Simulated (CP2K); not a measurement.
Runs of CP2K 2026.2 on TePd. The structure is hexagonal, space group P6_3/mmc (No. 194). Conventional cell: a = 4.152 Å, b = 4.152 Å, c = 5.672 Å, α = 90.00°, β = 90.00°, γ = 120.00°. Te (site symmetry -6m2) has 6 Pd at 2.79 Å as nearest neighbours. Around Pd (site symmetry -3m) lie 6 Te at 2.79 Å and 2 Pd at 2.84 Å. 

```tsv
potentials or basis	gap on the mesh (eV)	pressure (GPa)
POTENTIAL_UZH Te GTH-PBE-q6, Pd GTH-PBE-q18; DZVP-MOLOPT-PBE-GTH basis	none	7.6
POTENTIAL_UZH Te GTH-PBE-q6, Pd GTH-PBE-q18; TZVP-MOLOPT-PBE-GTH basis	none	7.5
POTENTIAL_UZH Te GTH-PBE-q6, Pd GTH-PBE-q18; ccGRB-D basis	none	(a)
GTH_POTENTIALS Te GTH-PBE-q6, Pd GTH-PBE-q18; TZVP-MOLOPT-SR-GTH basis	none	(b)
GTH_POTENTIALS Te GTH-PBE-q6, Pd GTH-PBE-q18; DZVP-MOLOPT-SR-GTH basis	none	7.2
```

Alike in all rows: task single point; level PBE; no spin polarisation; cell as given; k mesh 7 × 7 × 5; smearing fermi-dirac 0.05 eV.

Question: Estimate the missing entries.

Answer: (a) 8.9; (b) 6.8.

Caveats: the basis of atomic orbitals isn't converged, which shifts pressures, moduli and gaps.

A k mesh can miss the band edges, and the runs leave out spin-orbit coupling on Pd, Te.

A gap of «none» marks a metal or a gap under the smearing width.

Cost: 5 timed runs behind this (PBE single point; inputs of 4 atoms) took 27 to 52 s of wall time each (median 38 s), on one thread of Arm Neoverse V2. Launch command: `OMP_NUM_THREADS=1 cp2k.psmp -i tepd_scf.inp -o tepd_scf.out`. The hosts were shared, so the times are rough.
